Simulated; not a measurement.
The system is LaTe.

```
CELL_PARAMETERS angstrom
0.00000 3.21800 3.21800
3.21800 0.00000 3.21800
3.21800 3.21800 0.00000
ATOMIC_POSITIONS crystal
La 0.00000 0.00000 0.00000
Te 0.50000 0.50000 0.50000
```

Base run:

- Program: an electronic-structure code
- Functional: LDA
- Potentials or basis: built-in PAW
- Cutoff: 420 eV (not typed: the program's choice for these potentials)
- k mesh: 7 × 7 × 7
- Occupations: fermi-dirac, width 0.05 eV
- Spin: no spin polarisation
- Hubbard terms: La f U = 2 eV

Its results: band gap on the k mesh none (metal or under the smearing width); pressure -2.3 GPa.

Problem. After a change of settings the same cell gave: band gap on the k mesh none (metal or under the smearing width); pressure -1.3 GPa. Which change was it?
A. hubbard terms from La f U = 2 eV to La f U = 3 eV
B. hubbard terms from La f U = 2 eV to none; hubbard projectors from ortho-atomic (the default) to none
C. hubbard terms from La f U = 2 eV to La f U = 8 eV

Solution. C.

Caveats: the magnetic or orbital state may not be the lowest; spin-orbit coupling is left out, which moves the levels of the heavy elements; U without spin polarisation on a metal has little footing; the PAW data sets come from PBE, with cores solved anew for the run's functional, which leaves a small shift of forces and pressure; the U is typed as a test and isn't derived for this compound.

Wall times with 2 atoms in the input: LDA+U band structure (7 runs), 3.6 to 5.2 s each; LDA band structure, 3.9 s. They ran on 2 threads of Arm Neoverse V2. Launch command: `dft run input.yaml --threads 2 --pin off --max-ram 5632MiB --backend cpu --events-out ev --progress --plain --runs-dir out`. This isn't a like-for-like benchmark. The hosts were shared, and the program was a development build.
